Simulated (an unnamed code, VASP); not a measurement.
AlPt in VASP and in the unnamed code

```
CELL_PARAMETERS angstrom
3.09155 0.00000 0.00000
0.00000 3.09155 0.00000
0.00000 0.00000 3.09155
ATOMIC_POSITIONS crystal
Al 0.00000 0.00000 0.00000
Pt 0.50000 0.50000 0.50000
```

Measurements of this composition are mostly on another form, of space group No. 198.

Alike in both runs: task single point; functional PBE; k mesh 6 × 6 × 6; occupations gaussian, width 0.1 eV; no spin polarisation.

|  | VASP | unnamed code |
| --- | --- | --- |
| version | VASP 6.6.1 | unnamed code |
| potentials or method | VASP PAW PBE potentials, release 64 (Al, Pt) | scalar-relativistic, plane waves, PAW |
| plane-wave cutoff (eV) | 520 | 420 |
| valence electrons in the cell | 13 | 21 |

The unnamed code gave:

- gap on the k mesh at the Fermi level (eV): none
- pressure (GPa): 0.1

Task: Estimate VASP's values.

Result: gap on the k mesh at the Fermi level (eV): none; pressure (GPa): -0.1.

A gap of «none» marks a metal or a gap that the smearing closes. The two sets of potentials don't hold the same shells in valence.

Spin-orbit coupling is left out, which matters for the levels of Pt.

How long it took:

|  | VASP | unnamed code |
| --- | --- | --- |
| wall time | not given | 1.8 s |
| run on | 1 core | 1 thread |
| processor | Intel Xeon 6975P-C (Granite Rapids) | Intel Xeon at 2.6 GHz (Ice Lake) |
| launch command | `mpirun -np 1 vasp_std > vasp.out` | `dft run input.yaml --threads 1 --pin off --max-ram 2560MiB --backend cpu --events-out ev --progress --plain --runs-dir out` |

Each run was timed once on a shared host, so it is rough. A time includes anything else that the run computed. The unnamed code was a development build. These times show the scale of the cost.
